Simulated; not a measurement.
CuO: equation of state with RPBE

CuO:

```xyz
4
Lattice="1.9910 -2.1536 0.0000 1.9910 2.1536 0.0000 0.0000 0.0000 5.1559" Properties=species:S:1:pos:R:3 pbc="T T T"
Cu    0.9955   -1.0768    0.0000
Cu    0.9955    1.0768    2.5780
O     1.9910    0.0000    1.2890
O     1.9910    0.0000    3.8669
```

Measurements of this composition are mostly on another form, of space group No. 15.

```
Program             : unnamed code
Task                : equation of state
Functional          : RPBE
Potentials or basis : built-in PAW
Cutoff              : 420 eV
Density cutoff      : 1680 eV
k mesh              : 9 × 9 × 5
Occupations         : fermi-dirac, width 0.05 eV
Spin                : no spin polarisation
```

```
Equilibrium volume                        : 11.55 Å³/atom
Bulk modulus at fixed shape and positions : 135 GPa
Pressure derivative of the bulk modulus   : 4.7
```

Energy against volume, from the lowest point:
```tsv
volume (Å³/atom)	energy (meV/atom)
10.390	59.54
10.611	37.39
10.832	20.93
11.053	9.55
11.274	2.74
11.496	0.00
11.717	0.95
```

All runs of the series together: 18 s on 2 threads of Arm Neoverse V2, with other jobs on the host.

Caveat: the potentials were made for another functional, which shifts forces and pressure; the cell was scaled at fixed shape and fractional positions, which overstates the stiffness of a crystal with free parameters, most of all of layers and chains; the run has no spin polarisation.
